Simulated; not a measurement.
## CdTe: energy less free atoms and pressure against volume scale

Periodic Kohn-Sham DFT of a crystal at fixed atoms, scaled to volume_scale times the given cell; pressure positive in compression, energy less spherical unpolarised free atoms, largest_vzz the field gradient of largest size among the nuclei. The results are calculated, by an electronic-structure code.

The cell before it is scaled or strained (space group P3_121, No. 152):
```
cell vectors (Å)
   4.6247     0.0000     0.0000
  -2.3123     4.0051     0.0000
   0.0000     0.0000    10.5000
atoms (fractions of the cell vectors)
Cd  0.00000  0.49363  0.66667
Cd  0.50637  0.50637  0.00000
Cd  0.49363  0.00000  0.33333
Te  0.00000  0.49712  0.16667
Te  0.50288  0.50288  0.50000
Te  0.49712  0.00000  0.83333
```

Settings of every row: method all-electron LAPW; functional PBE; relativity scalar; k mesh 9x9x4; filling fermi-dirac; smearing width 0.03 eV; basis error target 0.5 meV/atom; nucleus gaussian.

Atom start moment: 0 on all atoms.

Limits: no spin-orbit coupling on heavy atoms; small gap, it may come from the mesh; the cell comes from a prototype or a list of computed structures and needn't be the stable phase.

```csv
row,volume scale,V (Å³/atom),energy less free atoms (eV/atom),pressure (GPa)
1,0.96,31.118,-2.2897,1.552
2,0.98,31.766,-2.2941,0.637
3,0.99,32.09,-2.2949,0.219
4,1,32.414,-2.295,-0.175
5,1.01,32.738,?,?
6,1.02,33.062,-2.2928,-0.9
```

Question: what energy less free atoms and pressure should row 5 give?

Worked fit of energy less free atoms. Take u = (V_r/V)^(2/3) − 1 with V_r = 32.09 Å³ an atom, which is twice the finite (Eulerian) strain; such expansions in the strain, on which the Birch-Murnaghan equation of state is built, carry the rest volume and the bulk modulus. The shown rows have u = 0.02072, 0.00679, 0, -0.00667, -0.0197. Least squares give energy less free atoms = −2.29494 + 0.0674 × u + 8.93 × u² eV/atom; a straight line predicts inner rows, each left out in turn, worse (root mean square 0.0018 against 4.7e-05 eV/atom). All shown rows lie on it to the printed digit. The withheld row has u = -0.01324, so the fit gives −2.29494 + 0.0674 × (-0.01324) + 8.93 × (-0.01324)² = -2.2943 eV/atom.

The calculation gave -2.2942 eV/atom. The fit lies 0.0001 eV/atom (1.9 % of the column's range) below it, one unit of the last digit.

Worked fit of pressure. Take u = (V_r/V)^(2/3) − 1 with V_r = 32.09 Å³ an atom, which is twice the finite (Eulerian) strain; such expansions in the strain, on which the Birch-Murnaghan equation of state is built, carry the rest volume and the bulk modulus. The shown rows have u = 0.02072, 0.00679, 0, -0.00667, -0.0197. Least squares give pressure = 0.2189 + 60.456 × u + 186.5 × u² GPa; a straight line predicts inner rows, each left out in turn, worse (root mean square 0.037 against 0.0013 GPa). The rows lie off it by 0.000, -0.001, 0.000, 0.001, 0.000. The pressure vanishes at u = -0.0037, or V = 32.27 Å³ an atom, and there the bulk modulus at fixed shape and fractions is B = −V dP/dV = (2/3)(1 + u) dP/du = 39.2 GPa. Letting shape and atoms relax would as a rule lower it, by much in layered, chain or molecular crystals. The withheld row has u = -0.01324, so the fit gives 0.2189 + 60.456 × (-0.01324) + 186.5 × (-0.01324)² = -0.549 GPa.

The calculation gave -0.548 GPa. The fit lies 0.001 GPa (0.041 % of the column's range) below it, one unit of the last digit.

Run times: 6 timed runs behind this (inputs of 6 atoms) took 87 s to 3.7 min of wall time each (median 2.1 min), on 2 threads of various Arm Neoverse and Intel Xeon processors. Launch command: `dft run input.yaml --threads 2 --pin off --max-ram 6144MiB --backend cpu --events-out ev --progress --plain --runs-dir out`. The hosts were shared, so the times are rough. The program was a development build.
